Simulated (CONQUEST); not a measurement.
Crystal: Mo3Ir.

```xyz
8
Lattice="5.0028 0.0000 0.0000 0.0000 5.0028 0.0000 0.0000 0.0000 5.0028" Properties=species:S:1:pos:R:3 pbc="T T T"
Ir    0.0000    0.0000    0.0000
Ir    2.5014    2.5014    2.5014
Mo    3.7521    2.5014    0.0000
Mo    1.2507    2.5014    0.0000
Mo    2.5014    0.0000    1.2507
Mo    2.5014    0.0000    3.7521
Mo    0.0000    3.7521    2.5014
Mo    0.0000    1.2507    2.5014
```

The cell comes from a database or a generator and needn't be the stable form of this composition.

```yaml
Program: CONQUEST 1.3
Task: single point
Functional: PBE
Potentials_or_basis: PseudoDojo NC PBE, DZP, grid cutoff 120 Ha
k_mesh: 6 × 6 × 6
Occupations: fermi-dirac, width 0.05 eV
Spin: no spin polarisation
```

On this cell: pressure 0.6 GPa; largest force zero by symmetry; band gap on the k mesh none (metal or under the smearing width).

The same run follows on a disturbed copy (atoms moved at random, drawn with an rms of 0.05 Å):

```
CELL_PARAMETERS angstrom
5.00278 0.00000 0.00000
0.00000 5.00278 0.00000
0.00000 0.00000 5.00278
ATOMIC_POSITIONS crystal
Ir 0.99635 0.99992 0.00950
Ir 0.48891 0.50959 0.50779
Mo 0.74200 0.49986 0.00727
Mo 0.25110 0.50124 0.00016
Mo 0.49829 0.00754 0.25679
Mo 0.50037 0.00719 0.75473
Mo 0.00137 0.74904 0.50270
Mo 0.00325 0.24900 0.49627
```

Question: What does the disturbed cell give?

Answer: The energy (extrapolated to zero smearing) moves by +8.3 meV/atom; pressure 1.2 GPa; largest force 0.767 eV/Å; band gap on the k mesh none (metal or under the smearing width).

Forces in eV/Å, atoms in the order of the input:
```
Ir   0.116 -0.053 -0.505
Ir   0.705 -0.227 -0.200
Mo   0.615  0.102 -0.084
Mo  -0.694  0.059  0.142
Mo  -0.040 -0.138 -0.056
Mo   0.035 -0.013  0.113
Mo  -0.374  0.093  0.194
Mo  -0.364  0.176  0.418
```

Stress tensor (GPa, compression positive):
```
 1.21 -0.02 -0.21
-0.02  0.89  0.22
-0.21  0.22  1.59
```

Caveats: the basis of atomic orbitals isn't converged, which shifts pressures, moduli and gaps.

Time and hardware: of two timed runs behind this (PBE single point), the shorter took 5.3 min of wall time and the longer 9.6 min, on one thread of Intel Xeon Platinum 8488C (Sapphire Rapids). Launch command: `OMP_NUM_THREADS=1 Conquest`. The hosts were shared, so the times are rough.
